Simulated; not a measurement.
Crystal: MnS.

```
Mn S
1.0
     0.00000    2.47346    2.47346
     2.47346    0.00000    2.47346
     2.47346    2.47346    0.00000
Mn S
1 1
Direct
  0.00000 0.00000 0.00000
  0.75000 0.75000 0.75000
```

The cell is a database's computed one.

Base run:

* Program: an electronic-structure code
* Functional: PBEsol
* Potentials or basis: all-electron LAPW, scalar-relativistic
* Cutoff: 344 eV
* Density cutoff: 1375 eV
* Basis error allowed: 0.001 eV/atom
* k mesh: 9 × 9 × 9
* Occupations: fermi-dirac, width 0.05 eV
* Spin: collinear spin, ferromagnetic start
* Starting moments: [4.0, 0.0] μB
* Hubbard terms: Mn d U = 2 eV

Its results: pressure 34.6 GPa; net moment 3.93 μB per cell; site moments Mn +3.58; S +0.04 μB.

After a change of settings the same cell gave: pressure -6.9 GPa; net moment -0.14 μB per cell; site moments Mn -0.14; S +0.00 μB. Which change was it?
A. functional from PBEsol to LDA; hubbard terms from Mn d U = 2 eV to none
B. potentials or basis from all-electron LAPW, scalar-relativistic to all-electron PAW datasets made for the crystal; hubbard terms from Mn d U = 2 eV to none
C. hubbard terms from Mn d U = 2 eV to none
D. hubbard terms from Mn d U = 2 eV to Mn d U = 4 eV

A.

Caveats: the magnetic state may not be the lowest (some runs); U is the effective U less J, on atomic orbitals that reach past the spheres (some runs); the pressure on the cell as given is tens of GPa (some runs); a cell with one magnetic atom can't hold antiferromagnetic order, which such compounds often take (some runs); the moment fell far below its start of 4 μB, so a state of higher moment may lie lower in energy (some runs).

Not every run made on this cell is shown here.

Time and hardware: 8 timed runs behind this (inputs of 2 atoms) took 7.8 to 79 s of wall time each (median 57 s), on 2 threads of various Arm Neoverse and Intel Xeon processors. Among them: PBEsol single point, 7.8 s; LDA band structure, 28 s; PBEsol band structure (4 runs), 56 to 65 s each. The times give a sense of scale, and aren't a controlled comparison. The hosts were shared with other jobs. The program was a development build.
